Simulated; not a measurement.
A first try at the orbital character of the bands of MoS₂, space group P-3m1, using the Python package of the program (0.2.0).

The script reads `POSCAR_mos2`:
```text
MoS2
1.0
   1.93647874    0.00000000    0.00000000
  -0.96823937    1.67703978    0.00000000
   0.00000000    0.00000000    3.78748405
Mo S
1 2
Direct
   0.00000000    0.00000000    0.50000000
   0.33333333    0.66666667    0.25531932
   0.66666667    0.33333333    0.74468068
```

The script, `mos2_fatbands.py`:
```python
"""Orbital character of the bands of MoS2."""

from pathlib import Path

import dft as az
from ase.io import read
import pandas as pd


def main() -> None:
    atoms = read("POSCAR_mos2", format="vasp")
    system = az.Crystal.from_ase(atoms)

    points = {"G": (0.0, 0.0, 0.0), "M": (0.5, 0.0, 0.0), "K": (0.33333, 0.33333, 0.0), "A": (0.0, 0.0, 0.5), "L": (0.5, 0.0, 0.5), "H": (0.33333, 0.33333, 0.5)}
    calculation = (
        system.calculation()
        .basis(450)
        .occupations("fermi_dirac", width=0.15)
        .functional("lda")
        .kpoints(13, 13, 6)
        .scf(max_iterations=55)
        .band_structure(list(points.values()), intervals=1)
        .fat_bands()
    )
    planned = calculation.session().plan(threads=1)
    facts = planned.describe()
    print("plan:", facts["n_bands"], "bands,", len(facts["kpoints_frac"]), "k-points, plane waves", facts["n_pw_range"], "grid", facts["fft_dense"])
    out = planned.execute()
    r = out.report
    file = Path(out.write_results("results")) / "fatbands.tsv"
    names = file.read_text().splitlines()[0].lstrip("# ").split("\t")
    table = pd.read_csv(file, sep="\t", comment="#", names=names)
    near = table[table.e_minus_ef.abs() < 3]
    for ik, label in enumerate(points):
        print(label)
        for _, row in near[near.ik == ik].iterrows():
            main = row[names[4:]].astype(float).nlargest(2)
            print(f"   band {int(row.band):3d} {row.e_minus_ef:7.3f} eV  " + ", ".join(f"{k} {v:.2f}" for k, v in main.items()))


if __name__ == "__main__":
    main()
```

`python mos2_fatbands.py` gives:
```text
plan: 17 bands, 112 k-points, plane waves [257, 281] grid [15, 15, 27]
G
   band  13   0.720 eV  s1_l1_3P 0.16, s2_l1_3P 0.16
   band  14   0.789 eV  s1_l1_3P 0.24, s2_l1_3P 0.24
   band  15   0.789 eV  s1_l1_3P 0.24, s2_l1_3P 0.24
M
   band  11  -2.647 eV  mo0_l2_4D 0.33, s1_l1_3P 0.24
   band  12  -0.192 eV  s1_l0_3S 0.16, s2_l0_3S 0.16
   band  13   1.096 eV  s1_l1_3P 0.44, s2_l1_3P 0.44
K
   band  12  -1.695 eV  mo0_l2_4D 0.33, s1_l1_3P 0.25
   band  13   2.390 eV  s1_l1_3P 0.28, s2_l1_3P 0.28
   band  14   2.390 eV  s1_l1_3P 0.28, s2_l1_3P 0.28
A
   band  12  -1.655 eV  mo0_l1_4P 0.20, s1_l0_3S 0.19
   band  13   0.569 eV  s1_l1_3P 0.28, s2_l1_3P 0.28
   band  14   0.569 eV  s1_l1_3P 0.28, s2_l1_3P 0.28
L
   band  11  -2.783 eV  s1_l0_3S 0.16, s2_l0_3S 0.16
   band  12   2.747 eV  mo0_l2_4D 0.84, s1_l1_3P 0.05
H
   band  14   0.372 eV  s1_l1_3P 0.26, s2_l1_3P 0.26
```

No error stopped it. What is wrong with the input all the same?

The fault: the cell is far too small. The change:

```diff
--- before
+++ after
@@ -19,3 +19,3 @@
         .functional("lda")
-        .kpoints(13, 13, 6)
+        .kpoints(8, 8, 4)
         .scf(max_iterations=55)
--- POSCAR_mos2
+++ POSCAR_mos2
@@ -3,3 +3,3 @@
-   1.93647874    0.00000000    0.00000000
-  -0.96823937    1.67703978    0.00000000
-   0.00000000    0.00000000    3.78748405
+   3.22746456    0.00000000    0.00000000
+  -1.61373228    2.79506630    0.00000000
+   0.00000000    0.00000000    6.31247342
```

With that change:

```console
$ python mos2_fatbands.py
plan: 17 bands, 35 k-points, plane waves [1222, 1257] grid [24, 24, 45]
G
   band   9  -1.754 eV  s1_l1_3P 0.49, s2_l1_3P 0.49
   band  10  -1.062 eV  mo0_l2_4D 0.63, s1_l1_3P 0.16
   band  11  -0.923 eV  mo0_l2_4D 0.96, s1_l1_3P 0.01
   band  12  -0.923 eV  mo0_l2_4D 0.96, s1_l1_3P 0.01
   band  13  -0.241 eV  s1_l1_3P 0.49, s2_l1_3P 0.49
   band  14  -0.241 eV  s1_l1_3P 0.49, s2_l1_3P 0.49
M
   band  11  -1.697 eV  s1_l1_3P 0.49, s2_l1_3P 0.49
   band  12  -1.673 eV  mo0_l2_4D 0.65, s1_l1_3P 0.13
   band  13   0.969 eV  mo0_l2_4D 1.00, mo0_l0_4S 0.00
   band  14   1.726 eV  mo0_l2_4D 0.76, s1_l1_3P 0.10
K
   band  12   0.640 eV  mo0_l2_4D 0.81, mo0_l0_5S 0.06
   band  13   0.860 eV  mo0_l2_4D 0.62, s1_l1_3P 0.19
   band  14   0.860 eV  mo0_l2_4D 0.62, s1_l1_3P 0.19
   band  15   2.857 eV  mo0_l2_4D 0.50, s1_l1_3P 0.16
   band  16   2.857 eV  mo0_l2_4D 0.50, s1_l1_3P 0.16
A
   band  10  -0.929 eV  mo0_l2_4D 0.96, s1_l1_3P 0.01
   band  11  -0.929 eV  mo0_l2_4D 0.96, s1_l1_3P 0.01
   band  12  -0.310 eV  s1_l1_3P 0.49, s2_l1_3P 0.49
   band  13  -0.310 eV  s1_l1_3P 0.49, s2_l1_3P 0.49
   band  14  -0.020 eV  mo0_l2_4D 0.57, s1_l1_3P 0.17
L
   band  10  -2.307 eV  s1_l1_3P 0.47, s2_l1_3P 0.47
   band  11  -2.071 eV  mo0_l2_4D 0.69, s1_l1_3P 0.13
   band  12  -1.542 eV  s1_l1_3P 0.48, s2_l1_3P 0.48
   band  13   0.968 eV  mo0_l2_4D 1.00, s1_l1_3P 0.00
   band  14   1.741 eV  mo0_l2_4D 0.79, s1_l1_3P 0.09
H
   band  12   0.387 eV  mo0_l2_4D 0.65, s1_l1_3P 0.16
   band  13   0.387 eV  mo0_l2_4D 0.65, s1_l1_3P 0.16
   band  14   0.647 eV  mo0_l2_4D 0.80, mo0_l0_5S 0.06
```

Spin is left out of this run. The computed bands are complete only to about 2.7 eV above the Fermi level. The mesh is modest for a metal, so energies can be off by several to tens of meV an atom and pressures by half a GPa or more; differences at equal mesh fare better. The structure comes from a database of computed cells and needn't be a stable or known phase. Levels are Kohn-Sham eigenvalues on this mesh, without spin-orbit coupling. Energies are less the Fermi level and bands count from 0. Only the largest channels are printed, equivalent atoms hold more, and in degenerate sets the split between sites is arbitrary; shells that the potentials lack have no channel. It ran for 2 s on 1 thread of Intel(R) Xeon(R) 6975P-C (Granite Rapids), with other jobs on the host, peak memory 0.49 GiB.

(Lines on the test bed's own set-up are left out of the output.)
